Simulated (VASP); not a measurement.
The system is TiOs.

```
Os Ti
1.0
     3.08000    0.00000    0.00000
     0.00000    3.08000    0.00000
     0.00000    0.00000    3.08000
Os Ti
1 1
Direct
  0.00000 0.00000 0.00000
  0.50000 0.50000 0.50000
```

* Program: VASP 6.6.1
* Task: relaxation of cell and atoms
* Functional: PBEsol
* Potentials or basis: VASP PAW PBE potentials, release 64 (Os, Ti_sv)
* Cutoff: 600 eV
* k mesh: 7 × 7 × 7
* Occupations: fermi-dirac, width 0.05 eV
* Spin: no spin polarisation

At the start: pressure -4.1 GPa; volume 14.61 Å³/atom.

Task: Where does the relaxation end?

Result: Over 3 steps the energy falls by 2.9 meV/atom and the volume is 14.39 Å³/atom (-1.5 %); space group Pm-3m (No. 221, to 0.05 Å).

The path:
| step | energy change (eV) | largest force (eV/Å) | pressure (GPa) | volume (Å³) |
| --- | --- | --- | --- | --- |
| 1 | 0.0000 | 0.0000 | -4.06 | 29.22 |
| 2 | 0.0311 | 0.0000 | 11.21 | 27.68 |
| 3 | -0.0058 | 0.0000 | -0.09 | 28.78 |

Final structure:
```xyz
2
Lattice="3.0644 0.0000 0.0000 0.0000 3.0644 0.0000 0.0000 0.0000 3.0644" Properties=species:S:1:pos:R:3 pbc="T T T"
Os    0.0000    0.0000    0.0000
Ti    1.5322    1.5322    1.5322
```

Caveat: the PAW data sets were made with another functional, which shifts forces and pressure a little.

Cost: the PBEsol cell relaxation behind this (2 atoms in its input) needed 22 s on one MPI rank of Intel Xeon Platinum 8488C (Sapphire Rapids). Command: `mpirun -np 1 vasp_std > vasp.out`. The host was shared with other jobs, which can slow a run.
